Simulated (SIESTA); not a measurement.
A run of SIESTA 5.4.2 is set up as follows.

The input SbAs.fdf:

```
SystemName                      SbAs
SystemLabel                     SbAs
NumberOfSpecies                 2
NumberOfAtoms                   2
%block ChemicalSpeciesLabel
  1  51 Sb
  2  33 As
%endblock ChemicalSpeciesLabel
%include structure.fdf

%block kgrid.MonkhorstPack
    8   0   0  0.0
    0   8   0  0.0
    0   0   8  0.0
%endblock kgrid.MonkhorstPack
XC.Functional                   GGA
XC.Authors                      PBE
PAO.BasisSize                   DZP
PAO.EnergyShift                 0.002 Ry
Mesh.Cutoff                     500 Ry
OccupationFunction              FD
ElectronicTemperature           0.05 eV
MaxSCFIterations                120
SCF.MustConverge                false
SCF.Mixer.Method                Pulay
SCF.Mixer.Weight                0.25
SCF.Mixer.History               8
SCF.DM.Tolerance                5.0e-05
SCF.H.Tolerance                 1.0e-03 eV
WriteForces                     true
Charge.Mulliken                 end
Charge.Hirshfeld                end
Charge.Voronoi                  end
SaveRho                         true
SaveElectrostaticPotential      true
```

Contents of structure.fdf:

```
LatticeConstant                 1.0 Ang
%block LatticeVectors
     2.0327141219     1.1735880455     3.7165943000
    -2.0327141219     1.1735880455     3.7165943000
     0.0000000000    -2.3471760909     3.7165943000
%endblock LatticeVectors
AtomicCoordinatesFormat         Fractional
%block AtomicCoordinatesAndAtomicSpecies
     0.7709015900     0.7709015900     0.7709015900  1  Sb
     0.2291004100     0.2291004100     0.2291004100  2  As
%endblock AtomicCoordinatesAndAtomicSpecies
```

Potentials or basis: PseudoDojo 0.4 standard (PBE files), DZP (energy shift 0.002 Ry).

Run with:

```sh
$ siesta < SbAs.fdf > SbAs.out 2>&1
```

Question: What does it give for the largest force?

Answer: 0.488 eV/Å.

Question: What does it give for the Voronoi charges?

Answer: Sb +0.12; As -0.12 e.

Question: What does it give for the Hirshfeld charges?

Answer: Sb +0.08; As -0.08 e.

Question: Estimate the band gap on the k mesh.

Answer: None (metal or under the smearing width).

Stress tensor (GPa, compression positive):
```
4.07 0.00 0.00
0.00 4.07 0.00
0.00 0.00 2.01
```

Caveat: semicore shells carry a single zeta, which can move pressures by several GPa and volumes by a few percent; the basis of atomic orbitals isn't converged, which shifts pressures, moduli and gaps. The run has no spin-orbit coupling, so splittings on Sb are missing.

The PBE single point behind this (2 atoms in its input) took 29 s of wall time on one thread of Arm Neoverse V2. The host was shared with other jobs.
